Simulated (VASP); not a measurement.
# LiBr (Fm-3m) in VASP: a series of runs

The runs below take LiBr through G0W0 quasiparticle levels, evGW0 quasiparticle levels, with PBE.

Everything below comes from runs of VASP 6.6.1. Logs are shortened: lines on timing, memory, paths and dates and some standing lists are left out, and cuts for length are marked.

**1. The structure**

It takes space group Fm-3m (No. 225, cubic). The conventional cell has a = 5.501 Å, b = 5.501 Å, c = 5.501 Å, α = 90.00°, β = 90.00°, γ = 90.00°. Br (site symmetry m-3m) has 6 Li at 2.75 Å as nearest neighbours. Around Li (site symmetry m-3m) lie 6 Br at 2.75 Å.

**2. G0W0 quasiparticle levels, PBE**

Contents of POSCAR:

```
LiBr
1.0
    0.0000000000      2.7506500000      2.7506500000
    2.7506500000      0.0000000000      2.7506500000
    2.7506500000      2.7506500000      0.0000000000
Br Li
1 1
Direct
    0.5000000000      0.5000000000      0.5000000000
    0.0000000000      0.0000000000      0.0000000000
```

Contents of INCAR.step1:

```
PREC     = Accurate       # precision mode
ENCUT    = 500            # plane-wave cutoff, eV
EDIFF    = 1E-8           # SCF threshold, eV
ISMEAR   = 0              # smearing method
SIGMA    = 0.01           # smearing width, eV
LREAL    = False          # projectors in reciprocal space
LASPH    = True           # aspherical terms in the spheres
NELM     = 60             # most SCF steps
ALGO     = Normal         # electronic algorithm
LWAVE    = True           # write WAVECAR
LCHARG   = False          # write CHGCAR
GGA      = PE             # functional
```

Contents of INCAR.step2:

```
PREC     = Accurate       # precision mode
ENCUT    = 500            # plane-wave cutoff, eV
EDIFF    = 1E-8           # SCF threshold, eV
ISMEAR   = 0              # smearing method
SIGMA    = 0.01           # smearing width, eV
LREAL    = False          # projectors in reciprocal space
LASPH    = True           # aspherical terms in the spheres
NELM     = 1              # most SCF steps
ALGO     = Exact          # electronic algorithm
LWAVE    = True           # write WAVECAR
LCHARG   = False          # write CHGCAR
GGA      = PE             # functional
NBANDS   = 188            # bands
LOPTICS  = True           # frequency-dependent dielectric function
ISTART   = 1
```

Contents of INCAR.step3:

```
PREC     = Accurate       # precision mode
ENCUT    = 500            # plane-wave cutoff, eV
EDIFF    = 1E-8           # SCF threshold, eV
ISMEAR   = 0              # smearing method
SIGMA    = 0.01           # smearing width, eV
LREAL    = False          # projectors in reciprocal space
LASPH    = True           # aspherical terms in the spheres
ALGO     = EVGW0          # electronic algorithm
LWAVE    = True           # write WAVECAR
LCHARG   = False          # write CHGCAR
GGA      = PE             # functional
NELMGW   = 1            
NBANDS   = 188            # bands
ENCUTGW  = 120            # cutoff of the response function
NOMEGA   = 64             # frequency points
PRECFOCK = Fast         
ISTART   = 1            
NBANDSGW = 12
```

Contents of INCAR.step4:

```
PREC     = Accurate       # precision mode
ENCUT    = 500            # plane-wave cutoff, eV
EDIFF    = 1E-8           # SCF threshold, eV
ISMEAR   = 0              # smearing method
SIGMA    = 0.01           # smearing width, eV
LREAL    = False          # projectors in reciprocal space
LASPH    = True           # aspherical terms in the spheres
ALGO     = BSE            # electronic algorithm
LWAVE    = False          # write WAVECAR
LCHARG   = False          # write CHGCAR
GGA      = PE             # functional
NBANDS   = 188            # bands
ENCUTGW  = 120            # cutoff of the response function
NBANDSO  = 3            
NBANDSV  = 4            
ANTIRES  = 0            
OMEGAMAX = 20           
PRECFOCK = Fast         
ISTART   = 1            
NBSEEIG  = 10
```

Contents of KPOINTS:

```
Automatic mesh
0
Gamma
  5 5 5
```

Potentials or basis: VASP PAW PBE potentials, release 64 (Br_GW, Li_GW).

On the command line:

```
$ cat potpaw_PBE.64/Br_GW/POTCAR potpaw_PBE.64/Li_GW/POTCAR > POTCAR
$ cp INCAR.step1 INCAR
$ mpirun -np 1 vasp_std > vasp.out
$ cp INCAR.step2 INCAR
$ mpirun -np 1 vasp_std > vasp.out
$ cp INCAR.step3 INCAR
$ mpirun -np 1 vasp_std > vasp.out
$ cp INCAR.step4 INCAR
$ mpirun -np 1 vasp_std > vasp.out
```

OUTCAR:

```text
PREC = Accurate
   ENCUT = 500
   EDIFF = 1E-8
   ISMEAR = 0
   LREAL = False
   LASPH = True
   GGA = PE
   ENCUTGW = 120
   PRECFOCK = Fast
   ISTART = 1

 ion  position               nearest neighbor table
   1  0.500  0.500  0.500-   2 2.75   2 2.75   2 2.75   2 2.75   2 2.75   2 2.75
   2  0.000  0.000  0.000-   1 2.75   1 2.75   1 2.75   1 2.75   1 2.75   1 2.75

  LATTYP: Found a face centered cubic cell.
 ALAT       =     5.5013000000

  Lattice vectors:

 A1 = (   0.0000000000,   2.7506500000,   2.7506500000)
 A2 = (   2.7506500000,   0.0000000000,   2.7506500000)
 A3 = (   2.7506500000,   2.7506500000,   0.0000000000)

Analysis of symmetry for initial positions (statically):
=====================================================================
 Subroutine PRICEL returns:
 Original cell was already a primitive cell.

 Routine SETGRP: Setting up the symmetry group for a
 face centered cubic supercell.

 Subroutine GETGRP returns: Found 48 space group operations
 (whereof 48 operations were pure point group operations)
 out of a pool of 48 trial point group operations.

The static configuration has the point symmetry O_h .

Analysis of symmetry for dynamics (positions and initial velocities):
=====================================================================
 Subroutine PRICEL returns:
 Original cell was already a primitive cell.

 Routine SETGRP: Setting up the symmetry group for a
 face centered cubic supercell.

 Subroutine GETGRP returns: Found 48 space group operations
 (whereof 48 operations were pure point group operations)
 out of a pool of 48 trial point group operations.

The dynamic configuration has the point symmetry O_h .

 Subroutine INISYM returns: Found 48 space group operations
 (whereof 48 operations are pure point group operations),
 and found     1 'primitive' translations

----------------------------------------------------------------------------------------

                                     Primitive cell

  volume of cell :      41.6233

  direct lattice vectors                    reciprocal lattice vectors
     0.000000000  2.750650000  2.750650000    -0.181775217  0.181775217  0.181775217
     2.750650000  0.000000000  2.750650000     0.181775217 -0.181775217  0.181775217
     2.750650000  2.750650000  0.000000000     0.181775217  0.181775217 -0.181775217

  length of vectors
     3.890006535  3.890006535  3.890006535     0.314843911  0.314843911  0.314843911

  position of ions in fractional coordinates (direct lattice)
     0.500000000  0.500000000  0.500000000
     0.000000000  0.000000000  0.000000000

  ion indices of the primitive-cell ions
   primitive index   ion index
                 1           1
                 2           2

----------------------------------------------------------------------------------------

 KPOINTS: Automatic mesh

Automatic generation of k-mesh.
 Grid dimensions read from file:
 generate k-points for:    5    5    5

 Generating k-lattice:

  Cartesian coordinates                     Fractional coordinates (reciprocal lattice)
    -0.036355043  0.036355043  0.036355043     0.200000000  0.000000000  0.000000000
     0.036355043 -0.036355043  0.036355043     0.000000000  0.200000000  0.000000000
     0.036355043  0.036355043 -0.036355043     0.000000000  0.000000000  0.200000000

  Length of vectors
     0.062968782  0.062968782  0.062968782

  Shift w.r.t. Gamma in fractional coordinates (k-lattice)
     0.000000000  0.000000000  0.000000000

 Subroutine IBZKPT returns following result:
 ===========================================

 Found     10 irreducible k-points:

 Following reciprocal coordinates:
            Coordinates               Weight
  0.000000  0.000000  0.000000      1.000000
  0.200000  0.000000  0.000000      8.000000
  0.400000  0.000000  0.000000      8.000000
  0.200000  0.200000  0.000000      6.000000
  0.400000  0.200000  0.000000     24.000000
 -0.400000  0.200000  0.000000     24.000000
 -0.200000  0.200000  0.000000     12.000000
  0.400000  0.400000  0.000000      6.000000
 -0.400000  0.400000  0.000000     12.000000
 -0.400000  0.400000  0.200000     24.000000
   k-points           NKPTS =     10   k-points in BZ     NKDIM =    125   number of bands    NBANDS=    188
   number of dos      NEDOS =    301   number of ions     NIONS =      2
   total plane-waves  NPLWV =  21952
   dimension x,y,z NGX =    28 NGY =   28 NGZ =   28
   dimension x,y,z NGXF=    56 NGYF=   56 NGZF=   56
   ions per type =               1   1
   NGX,Y,Z   is equivalent  to a cutoff of  11.97, 11.97, 11.97 a.u.
   NGXF,Y,Z  is equivalent  to a cutoff of  23.93, 23.93, 23.93 a.u.
 SYSTEM =  unknown system
   PREC   = accura    normal or accurate (medium, high low for compatibility)
   ISTART =      1    job   : 0-new  1-cont  2-samecut
   ICHARG =      0    charge: 1-file 2-atom 10-const
   ISPIN  =      1    spin polarized calculation?
   LNONCOLLINEAR =      F non collinear calculations
   LSORBIT =      F    spin-orbit coupling
   LASPH  =      T    aspherical Exc in radial PAW
   ENCUT  =  500.0 eV  36.75 Ry    6.06 a.u.   7.09  7.09  7.09*2*pi/ulx,y,z
   NELM   =     60;   NELMIN=  2; NELMDL=  0     # of ELM steps
   EDIFF  = 0.1E-07   stopping-criterion for ELM
   LREAL  =      F    real-space projection
   EDIFFG = 0.1E-06   stopping-criterion for IOM
   NSW    =      0    number of steps for IOM
   IBRION =     -1    ionic relax: 0-MD 1-quasi-New 2-CG
   NFREE  =      0    steps in history (QN), initial steepest desc. (CG)
   ISIF   =      0    stress and relaxation
   ISYM   =      3    0-nonsym 1-usesym 2-fastsym
   POTIM  = 0.5000    time-step for ionic-motion
   TEBEG  =    0.0;   TEEND  =   0.0 temperature during run
   PSTRESS=    0.0 pullay stress
   NELECT =       8.0000    total number of electrons
   NUPDOWN=      -1.0000    fix difference up-down
   EMIN   =  10.00;   EMAX   =-10.00  energy-range for DOS
   EFERMI =   0.00;   METHOD = LEGACY
   ISMEAR =     0;   SIGMA  =   0.01  broadening in eV -4-tet -1-fermi 0-gaus
   EFERMI_NEDOS =   21; number of points for ismear=-14 and -15
   IALGO  =     38    algorithm
   IMIX   =      4    mixing-type and parameters
     AMIX     =   0.40;   BMIX     =  1.00
     AMIX_MAG =   1.60;   BMIX_MAG =  1.00
  volume/ion in A,a.u.               =      20.81       140.44
  Fermi-wavevector in a.u.,A,eV,Ry     =   0.944770  1.785357 12.144433  0.892591
  Thomas-Fermi vector in A             =   2.072607
   LORBIT       =      0    0 simple, 1 ext, 2 COOP (PROOUT), +10 PAW based schemes
   GGA     = PE    functional components
   LHFCALC =     T    Hartree Fock is set to
   PRECFOCK=fast      Normal, Fast or Accurate (Low or Medium for compatibility)
   ENCUT4O =  -1.0   cutoff for four orbital integrals eV
   NKREDX  =     1    reduce k-point grid by
   NKREDY  =     1    reduce k-point grid by
   NKREDZ  =     1    reduce k-point grid by
   AEXX    =    1.0000 exact exchange contribution
   HFSCREEN=    0.0000 screening length (either q_TF or 0.3 A-1)
   HFSCREENC=   0.0000 screening length for correlation (either q_TF or 0.3 A-1)
   ENCUTFOCK=  -1.0 apply spherical cutoff to Coloumb kernel
   IVDW    =     0    specifies the selected vdW correction
   LEPSILON=     F    determine dielectric tensor
   LRPA    =     F    only Hartree local field effects (RPA)
   LRPAFORCE           =     F    calculate RPA forces
   ENCUTGW             = 120.0    cutoff for response function in eV
   ENCUTGWSOFT         =  96.0    soft cutoff for Coulomb kernel in GW response function in eV
   ENCUTLF             =  -1.0    cutoff for local field effects
   NELMGW              =     1    number of iterations in solving QP/BSE equation
   NELMHF              =     1    number of iterations in the inner HF iteration
   NKREDLFX            =     1    NKREDLFY  =   1   NKREDLFZ  =   1
 non-spin polarized calculation
 Gauss-broadening in eV      SIGMA  =   0.01
  energy-cutoff  :      500.00
  volume of cell :       41.62
 maximum number of plane-waves:      1073
  NGX = 16; NGY = 16; NGZ = 16
   NGX = 15   NGY = 15   NGZ = 15
 maximum number of plane-waves:       137

 BSE (scaLAPACK) attempting allocation of   0.036 Gbyte  rank=   1500

=======================================================================
```

Wall time 3 min (1 thread of Intel Xeon Platinum 8559C (Emerald Rapids), shared host); peak memory 0.66 GiB.

What came out:

```yaml
Band_gap_on_the_k_mesh_mean-field_level: 4.92 eV, direct
Quasiparticle_gap: 7.15 eV
Least_direct_quasiparticle_gap: 7.15 eV
```

Dielectric function (mean over the directions given):
| energy (eV) | real part | imaginary part |
| --- | --- | --- |
| 0.32 | 3.36 | 0.00 |
| 1.28 | 3.42 | 0.01 |
| 2.32 | 3.57 | 0.02 |
| 3.36 | 3.86 | 0.04 |
| 4.40 | 4.42 | 0.08 |
| 5.45 | 5.80 | 0.24 |
| 6.49 | 4.66 | 2.95 |
| 7.53 | 0.15 | 1.46 |
| 8.57 | 0.94 | 4.30 |
| 9.61 | 2.22 | 2.43 |
| 10.57 | -0.78 | 7.46 |
| 11.61 | -3.02 | 3.20 |
| 12.65 | -2.81 | 1.30 |
| 13.69 | -1.05 | 0.57 |
| 14.73 | -0.68 | 0.18 |
| 15.78 | -0.37 | 0.06 |
| 16.82 | -0.07 | 0.03 |
| 17.86 | 0.13 | 0.02 |
| 18.90 | 0.27 | 0.01 |
| 19.94 | 0.37 | 0.01 |

Lowest excitation energies (eV) and strengths:
```csv
energy,strength
6.317,11.6
6.317,11.6
6.317,11.6
7.041,35.1
7.041,35.1
7.041,35.1
7.298,0
7.298,0
7.299,0
7.320,0
```

Caveat: bands, screening cutoff and mesh are small and nothing is extrapolated, so the quasiparticle values aren't converged; spectra need much finer meshes, so this one isn't converged.

**3. EvGW0 quasiparticle levels, PBE**

POSCAR is that of step 2.

Contents of INCAR.step1:

```
SYSTEM = LiBr
  ALGO = Normal
  EDIFF = 1E-8
  ENCUT = 450
  GGA = PE
  ISMEAR = 0
  LASPH = .TRUE.
  LCHARG = .FALSE.
  LREAL = .FALSE.
  LWAVE = .TRUE.
  NELM = 60
  PREC = Accurate
  SIGMA = 0.01
```

Contents of INCAR.step2:

```
SYSTEM = LiBr
  ALGO = Exact
  EDIFF = 1E-8
  ENCUT = 450
  GGA = PE
  ISMEAR = 0
  ISTART = 1
  LASPH = .TRUE.
  LCHARG = .FALSE.
  LOPTICS = .TRUE.
  LREAL = .FALSE.
  LWAVE = .TRUE.
  NBANDS = 261
  NELM = 1
  PREC = Accurate
  SIGMA = 0.01
```

Contents of INCAR.step3:

```
SYSTEM = LiBr
  ALGO = EVGW0
  EDIFF = 1E-8
  ENCUT = 450
  ENCUTGW = 150
  GGA = PE
  ISMEAR = 0
  ISTART = 1
  LASPH = .TRUE.
  LCHARG = .FALSE.
  LREAL = .FALSE.
  LWAVE = .FALSE.
  NBANDS = 261
  NBANDSGW = 12
  NELMGW = 4
  NOMEGA = 64
  PREC = Accurate
  PRECFOCK = Fast
  SIGMA = 0.01
```

Contents of KPOINTS:

```
k-points
0
G
  5 5 5
  0 0 0
```

Potentials or basis: VASP PAW PBE potentials, release 64 (Br_GW, Li_GW).

On the command line:

```
$ cat potpaw_PBE.64/Br_GW/POTCAR potpaw_PBE.64/Li_GW/POTCAR > POTCAR
$ cp INCAR.step1 INCAR
$ mpirun -np 1 vasp_std > vasp.out
$ cp INCAR.step2 INCAR
$ mpirun -np 1 vasp_std > vasp.out
$ cp INCAR.step3 INCAR
$ mpirun -np 1 vasp_std > vasp.out
```

OUTCAR:

```text
SYSTEM = LiBr
   EDIFF = 1E-8
   ENCUT = 450
   ENCUTGW = 150
   GGA = PE
   ISMEAR = 0
   ISTART = 1
   LASPH = .TRUE.
   LREAL = .FALSE.
   NELMGW = 4
   PREC = Accurate
   PRECFOCK = Fast

 ion  position               nearest neighbor table
[... 186 lines left out ...]
      2      -0.7536      -2.4295     -15.1400     -13.0501     -16.6579       0.8019       2.0000       0.0420
      3      -0.7536      -2.4295     -15.1400     -13.0501     -16.6579       0.8019       2.0000       0.0420
      4      -0.7536      -2.4295     -15.1400     -13.0501     -16.6579       0.8019       2.0000       0.0420
      5       4.1613       4.7842      -7.2728      -8.0227      -3.8404       0.8306       0.0000      -0.0451
      6       9.7453      10.4337      -7.4731      -8.3173      -3.6378       0.8154       0.0000      -0.0536
      7       9.7453      10.4337      -7.4731      -8.3173      -3.6378       0.8154       0.0000      -0.0536
      8       9.7453      10.4337      -7.4731      -8.3173      -3.6378       0.8154       0.0000      -0.0536
      9      11.4781      12.3332      -5.9465      -7.0468      -1.4726       0.7771       0.0000      -0.1002
     10      11.4781      12.3332      -5.9465      -7.0468      -1.4726       0.7771       0.0000      -0.1002
     11      11.4781      12.3332      -5.9465      -7.0468      -1.4726       0.7771       0.0000      -0.1002
     12      12.4403      13.3043      -8.3152      -9.4071      -4.0664       0.7912       0.0000      -0.0699
[... 618 lines left out ...]
      1     -15.3612     -15.3726     -15.9535       0.5778     -22.2839       0.7868       2.0000       1.3218
      2      -5.3586      -5.3684     -13.4093       8.0380     -15.5968       0.7735       2.0000       0.0718
      3      -4.6806      -4.6896     -13.7200       9.0279     -15.7410       0.7821       2.0000       0.0598
      4      -3.7617      -3.7700     -14.3270      10.5547     -16.1382       0.7845       2.0000       0.0471
      5       7.7837       7.7848      -7.1740      14.9591      -3.4740       0.8214       0.0000      -0.0500
      6       8.4498       8.4511      -7.2910      15.7423      -3.4712       0.8204       0.0000      -0.0528
      7       8.7923       8.7933      -7.8506      16.6441      -4.0759       0.8220       0.0000      -0.0484
      8      10.7772      10.7790      -8.1283      18.9078      -3.8822       0.7892       0.0000      -0.0712
      9      13.2812      13.2838      -7.1937      20.4782      -2.5723       0.7633       0.0000      -0.1158
     10      14.5026      14.5051      -7.2119      21.7178      -2.4948       0.7693       0.0000      -0.1776
     11      17.3552      17.3577      -8.4668      25.8253      -3.3619       0.7794       0.0000      -0.3358
     12      18.1248      18.1268      -8.8792      27.0065      -3.4680       0.7893       0.0000      -0.5660
```

It took 13 min on 1 thread of Intel Xeon Platinum 8559C (Emerald Rapids), shared host; peak memory 0.73 GiB.

What came out:

```yaml
Band_gap_on_the_k_mesh_mean-field_level: 4.91 eV, direct
Quasiparticle_gap: 7.60 eV
Least_direct_quasiparticle_gap: 7.60 eV
```

Quasiparticle gap after each update of the energies (eV): 7.21, 7.55, 7.60, 7.60

Caveat: bands, screening cutoff and mesh are small and nothing is extrapolated, so the quasiparticle values aren't converged.
